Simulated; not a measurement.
Cancellation of cutoff errors in InGaP2

Computed with DFT r2SCAN, scalar-relativistic, plane waves, PAW.

```
CELL_PARAMETERS angstrom
2.02737 1.17050 6.63434
-2.02737 1.17050 6.63434
0.00000 -2.34101 6.63434
ATOMIC_POSITIONS crystal
In 0.50025 0.50025 0.50025
Ga 0.00022 0.00022 0.00022
P 0.11958 0.11958 0.11958
P 0.62996 0.62996 0.62996
```

```
Γ-centred k-mesh : 12×12×12
occupation rule  : Gaussian smearing, 0.02 eV
spin treatment   : unpolarised
```

A second cell has all atoms moved and the lattice slightly strained:

```yaml
crystal:
  lattice:
    - [1.99720, 1.19035, 6.54957]
    - [-2.04309, 1.21045, 6.56005]
    - [-0.00555, -2.37537, 6.55032]
  atoms:
    - { symbol: In, position: [0.50565, 0.47868, 0.51565] }
    - { symbol: Ga, position: [0.99968, 0.99854, 0.00657] }
    - { symbol: P, position: [0.15568, 0.12516, 0.07929] }
    - { symbol: P, position: [0.61578, 0.62359, 0.64903] }
```

It ran on a 8×8×8 mesh, another than the first cell's, which shifts the difference by nearly the same amount at every cutoff. Both were run at several values of the cutoff; energies per atom at zero smearing, errors against the largest value (500 eV), which isn't proved converged itself.

```tsv
cutoff	error, first cell (meV)	error, second cell (meV)
200 eV	4499.53	4508.91
250 eV	636.96	638.68
300 eV	64.48	64.31
350 eV	6.57	6.54
```

At the largest value the second cell lies 54.69 meV/atom above the first. What is the error of that difference at each value, and where does each quantity come within 1 meV/atom?

The error of the difference is the second cell's error less the first's:
```csv
cutoff,difference (meV),its error (meV)
200 eV,64.07,9.37
250 eV,56.41,1.72
300 eV,54.53,-0.16
350 eV,54.66,-0.03
```

No value below the largest brings the first cell's total energy within 1 meV/atom, while the difference is there from 300 eV on. Most of the error cancels, by a factor of about 383 in the median. A missing short wave mostly misdescribes the region near each nucleus, which both cells share; what doesn't cancel comes largely from the change of volume and bonding.

Time and hardware: 10 timed runs behind this (r2SCAN single point; inputs of 4 atoms) took 32 s to 1.9 min of wall time each (median 64 s), on one thread of Intel Xeon at 2.5 GHz (Skylake/Cascade Lake) or virtual AMD Turin (Zen 5). Launch command: `dft run input.yaml --threads 1 --pin off --max-ram 2560MiB --backend cpu --events-out ev --progress --plain --runs-dir out`. The hosts were shared with other jobs. The program was a development build.
